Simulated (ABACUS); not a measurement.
Runs of ABACUS 3.10.1 on PbO (Litharge). It takes space group P4/nmm (No. 129, tetragonal). Conventional cell: a = 3.990 Å, b = 3.990 Å, c = 5.010 Å, α = 90.00°, β = 90.00°, γ = 90.00°. Pb (site symmetry 4mm) has 4 O at 2.33 Å as nearest neighbours. O (site symmetry -4m2) has 4 Pb at 2.33 Å as nearest neighbours. 

```csv
task,level,potentials or basis,k mesh,cutoff (eV),radial cutoff of the potentials (pseudo_rcut),SCF threshold on the density,eigensolver,symmetry key,threshold of the eigensolver,gap on the mesh (eV),pressure (GPa),largest force (eV/Å)
single point,LDA,"SG15 ONCV 1.2 PBE, plane waves",7 × 7 × 6,1143,7 bohr,1e-08,dav,1,-,1.27,-3.1,0.47
single point,r2SCAN,"SG15 ONCV 1.2 PBE, DZP LCAO (the cutoffs set its grid)",5 × 5 × 4,1361,7 bohr,1e-07,genelpa,1,-,2.05,2.9,0.27
single point,PBEsol,"SG15 ONCV 1.2 PBE, plane waves",7 × 7 × 6,1143,7 bohr,1e-08,dav,1,-,(c),-0.6,0.27
single point,PBEsol,"PseudoDojo NC SR 0.4.1 PBEsol standard, plane waves",7 × 7 × 6,1143,7 bohr,1e-08,dav,1,-,1.35,(a),(b)
single point,r2SCAN,"SG15 ONCV 1.2 PBE, plane waves",4 × 4 × 4,1320,7 bohr,1e-08,dav,1,-,1.58,-0.7,0.42
single point,LDA,"GBRV ultrasoft 1.5 LDA, plane waves",6 × 6 × 5,544,10 bohr,1e-08,dav,1,-,1.13,-3.8,0.62
```

Alike in all rows: no spin polarisation; cell as given; smearing fermi-dirac 0.05 eV.

Problem. Estimate the missing entries.

Solution. (a) -0.4; (b) 0.25; (c) 1.31.

Caveats: spin-orbit coupling is left out, which as a rule narrows the gap of such compounds by several tenths of an eV; an odd mesh through Γ misses points on the zone boundary, where band edges often lie (some runs); the potentials were made for another functional, which shifts forces and pressure (some runs); the atomic orbitals were generated for these runs and aren't a published set (some runs); the basis of atomic orbitals isn't converged, which shifts pressures, moduli and gaps (some runs).

A k mesh can miss the band edges, and the runs leave out spin-orbit coupling on Pb.

Not every run made on this cell is shown here.

Wall times with 4 atoms in the input: PBEsol single point (2 runs), 18 to 22 s each; LDA single point, 20 s; LDA band structure, 27 s; r2SCAN band structure (2 runs), 31 to 60 s each. They ran on 4 MPI ranks of various AMD EPYC and Intel Xeon processors. Launch command of the longest: `OMP_NUM_THREADS=1 mpirun -np 4 abacus > log`. This isn't a like-for-like benchmark. The hosts were shared, so the times are rough.
